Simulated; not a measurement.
# TaS3: competing structures

The calculation used DFT PBE, scalar-relativistic, plane waves, PAW. Settings: cutoff 420 eV, Γ-centred meshes no coarser than 0.19 Å⁻¹ for metals and 0.3 Å⁻¹ for insulators (2π included), Gaussian smearing.

Temperature and zero-point effects are left out. Only the structures computed here compete, so a lower one can exist. For metals, differences of a few meV/atom aren't resolved. Weakly bound directions are ill-defined at this level, which has no dispersion term (TaS3 P2_1/m, TaS3 Pmmn). Spin–orbit coupling is left out. No run is spin-polarised.

```
#                            started from       space group  atoms  V (Å³/atom)  ΔE (meV/atom)  gap on mesh (eV)
1                           database cell   P2_1/m (No. 11)     24         21.2              0              0.00
2  sites of a reported BCl3 cell, changed  P6_3/m (No. 176)      8         17.9            227              0.00
3                               ReO3 type   Pm-3m (No. 221)      4         27.5            403              0.00
4                           a random cell     Pmmn (No. 59)      8         21.3            659              0.00
5                                A15 type   Pm-3n (No. 223)      8         15.2            708              0.00
6             TiAl3 (D0_22) type, changed   Fm-3m (No. 225)      4         15.2            949              0.00
```

The lowest structure: Space group P2_1/m (No. 11), monoclinic, a = 10.541 Å, b = 3.366 Å, c = 15.067 Å, β = 108.1°. Ta on Wyckoff site e (2 atoms of the primitive cell) has 8 S at 2.51–2.60 Å; around Ta on Wyckoff site e (2 atoms of the primitive cell) lie 6 S at 2.48–2.54 Å and 2 S at 2.74–2.87 Å; Ta on Wyckoff site e (2 atoms of the primitive cell) has 8 S at 2.50–2.61 Å; around S on Wyckoff site e (2 atoms of the primitive cell) lie 4 Ta at 2.51–2.74 Å; S on Wyckoff site e (2 atoms of the primitive cell) is coordinated by 1 S at 2.15 Å, 2 Ta at 2.54 Å and 1 S at 2.71 Å. Its energy against the elements is -0.82 eV/atom. Formation energies are uncorrected and refer to the lowest elemental structures computed at the same level.

Space group P2_1/m (No. 11). a = 10.541 Å, b = 3.366 Å, c = 15.067 Å, α = 90.00°, β = 108.10°, γ = 90.00°
```
atom  site  symmetry       x       y       z
  Ta    2e         m  0.3673  0.2500  0.8858
  Ta    2e         m  0.3352  0.2500  0.2083
  Ta    2e         m  0.6827  0.2500  0.5386
   S    2e         m  0.4477  0.2500  0.0670
   S    2e         m  0.7964  0.2500  0.0868
   S    2e         m  0.7775  0.2500  0.2250
   S    2e         m  0.7910  0.2500  0.9060
   S    2e         m  0.7811  0.2500  0.7176
   S    2e         m  0.4757  0.2500  0.7525
   S    2e         m  0.1296  0.2500  0.4342
   S    2e         m  0.4529  0.2500  0.4077
   S    2e         m  0.2622  0.2500  0.5702
```

The second: Space group P6_3/m (No. 176), hexagonal, a = 6.962 Å, c = 3.409 Å. Ta has 6 S at 2.55 Å and 3 S at 2.71 Å; S is coordinated by 2 Ta at 2.55 Å, 1 Ta at 2.71 Å and 6 S at 2.94–2.96 Å (next S at 3.28 Å).

Timing: 10 of the runs behind this needed 5.4 s to 15 min of wall time each (median 80 s), on 1 to 10 threads of various Arm Neoverse and Intel Xeon processors (where recorded). Launch command of the longest: `dft run input.yaml --threads 4 --pin off --max-ram 10240MiB --backend cpu --events-out ev --progress --plain --runs-dir out`. Some hosts were shared with other jobs. The program was a development build.
